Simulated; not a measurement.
Crystal: LuSi2Rh2.

```
CELL_PARAMETERS angstrom
-2.00250 2.00250 4.91500
2.00250 -2.00250 4.91500
2.00250 2.00250 -4.91500
ATOMIC_POSITIONS crystal
Lu 0.00000 0.00000 0.00000
Rh 0.25000 0.75000 0.50000
Rh 0.75000 0.25000 0.50000
Si 0.63800 0.63800 0.00000
Si 0.36200 0.36200 0.00000
```

```yaml
Program: an electronic-structure code
Task: relaxation of cell and atoms
Functional: RPBE
Potentials_or_basis: built-in PAW
Cutoff: "420 eV (not typed: the program's choice for these potentials)"
k_mesh: 9 × 9 × 9
Occupations: fermi-dirac, width 0.05 eV
Spin: no spin polarisation
```

At the start: volume 15.77 Å³/atom.

Problem. How do energy, volume and symmetry change on relaxing?

Solution. It ends after 6 steps and the volume is 16.42 Å³/atom (+4.2 %); space group I4/mmm (No. 139, to 0.05 Å).

The path:
```csv
step,energy change (eV),largest force (eV/Å),volume (Å³)
1,0.0000,3.5591,78.84
2,-0.7356,0.7203,81.25
3,-0.7626,0.1595,81.41
4,-0.7656,0.0397,82.41
5,-0.7664,0.0022,82.12
6,-0.7682,0.0025,82.12
```

Final structure:
```xyz
5
Lattice="-2.0295 2.0295 4.9843 2.0295 -2.0295 4.9843 2.0295 2.0295 -4.9843" Properties=species:S:1:pos:R:3 pbc="T T T"
Lu    0.0000    0.0000    0.0000
Rh    2.0295    0.0000    2.4922
Rh    0.0000    2.0295    2.4922
Si    0.0000    0.0000    6.1865
Si    0.0000    0.0000    3.7821
```

Caveat: the plane-wave basis is chosen anew once the cell has moved, so the energies of steps on either side of that aren't comparable; the PAW data sets come from PBE, with cores solved anew for the run's functional, which leaves a small shift of forces and pressure.

Cost: the RPBE cell relaxation behind this (5 atoms in its input) needed 20 s of wall time on 2 threads of AMD EPYC 9R45 (Zen 5), with a peak memory of 0.62 GiB. Command: `dft run input.yaml --threads 2 --pin off --max-ram 5632MiB --backend cpu --events-out ev --progress --plain --runs-dir out`. The host was shared with other jobs. The program was a development build.
